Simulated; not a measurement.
TlBiSe2:

```
Bi Tl Se
1.0
     2.14116    1.23620    7.58498
    -2.14116    1.23620    7.58498
     0.00000   -2.47240    7.58498
Bi Tl Se
1 1 2
Direct
  0.00000 0.00000 0.00000
  0.50000 0.50000 0.50000
  0.26120 0.26120 0.26120
  0.73880 0.73880 0.73880
```

The cell comes from a database or a generator and needn't be the stable form of this composition.

* Program: an electronic-structure code
* Task: relaxation of cell and atoms
* Functional: revPBE
* Potentials or basis: built-in PAW
* Cutoff: 420 eV (not typed: the program's choice for these potentials)
* k mesh: 7 × 7 × 7
* Occupations: fermi-dirac, width 0.05 eV
* Spin: no spin polarisation

At the start: volume 30.12 Å³/atom.

Task: Where does the relaxation end?

Result: It ends after 6 steps and the volume is 31.93 Å³/atom (+6.0 %); space group R-3m (No. 166, to 0.05 Å).

The path:
```tsv
step	energy change (eV)	largest force (eV/Å)	volume (Å³)
1	0.0000	0.0901	120.46
2	-0.0272	0.2961	128.37
3	-0.0435	0.0254	128.02
4	-0.0449	0.0007	127.55
5	-0.0451	0.0012	127.70
6	-0.0460	0.0013	127.70
```

Final structure:
```cif
data_structure
_symmetry_space_group_name_H-M 'P 1'
_symmetry_Int_Tables_number 1
_cell_length_a 8.1678
_cell_length_b 8.1678
_cell_length_c 8.1678
_cell_angle_alpha 30.932
_cell_angle_beta 30.932
_cell_angle_gamma 30.932
_cell_volume 127.70
loop_
_atom_site_label
_atom_site_type_symbol
_atom_site_fract_x
_atom_site_fract_y
_atom_site_fract_z
_atom_site_occupancy
Bi1 Bi 0.00000 0.00000 0.00000 1
Tl1 Tl 0.50000 0.50000 0.50000 1
Se1 Se 0.26251 0.26251 0.26251 1
Se2 Se 0.73749 0.73749 0.73749 1
```

Caveat: the plane-wave basis is chosen anew once the cell has moved, so the energies of steps on either side of that aren't comparable; the PAW data sets come from PBE, with cores solved anew for the run's functional, which leaves a small shift of forces and pressure.

Timing: the revPBE cell relaxation behind this (4 atoms in its input) took 51 s (wall time) on 2 threads of Intel Xeon at 2.7 GHz, with a peak memory of 0.56 GiB. Command: `dft run input.yaml --threads 2 --pin off --max-ram 5632MiB --backend cpu --events-out ev --progress --plain --runs-dir out`. The host was shared, so the time is rough. The program was a development build.
